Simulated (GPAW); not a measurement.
The system is K2Se.

```
Se K
1.0
     0.00000    3.83800    3.83800
     3.83800    0.00000    3.83800
     3.83800    3.83800    0.00000
Se K
1 2
Direct
  0.00000 0.00000 0.00000
  0.75000 0.75000 0.75000
  0.25000 0.25000 0.25000
```

| Item | Value |
| --- | --- |
| Program | GPAW 26.7.0 |
| Task | single point |
| Functional | PBE |
| Potentials or basis | GPAW PAW data sets (gpaw-data 1.2.1) |
| Cutoff | 600 eV |
| Basis | pw |
| k mesh | 6 × 6 × 6 |
| Occupations | fermi-dirac, width 0.05 eV |
| Spin | no spin polarisation |

On this cell: pressure 0.4 GPa; largest force zero by symmetry; band gap on the k mesh 2.16 eV, indirect (least direct gap 2.29 eV).

The same run follows on a disturbed copy (atoms moved at random, drawn with an rms of 0.05 Å):

```
Se K
1.0
     0.00000    3.83800    3.83800
     3.83800    0.00000    3.83800
     3.83800    3.83800    0.00000
Se K
1 2
Direct
  0.00020 0.99387 0.00734
  0.75142 0.74938 0.75525
  0.24767 0.26115 0.24278
```

What changes?

The energy moves by +1.9 meV/atom; pressure 0.5 GPa; largest force 0.131 eV/Å; band gap on the k mesh 2.15 eV, indirect (least direct gap 2.28 eV).

Forces on the atoms (eV/Å):
```
Se   0.036 -0.074  0.089
K   -0.015 -0.029 -0.011
K   -0.021  0.104 -0.078
```

Stress tensor (GPa, compression positive):
```
 0.47 -0.07  0.13
-0.07  0.47 -0.01
 0.13 -0.01  0.46
```

A k mesh can miss the band edges.

Of two timed runs behind this (PBE single point; inputs of 3 atoms), the shorter took 24 s of wall time and the longer 2.3 min, on one thread of Arm Neoverse V1. The hosts were shared, so the times are rough.
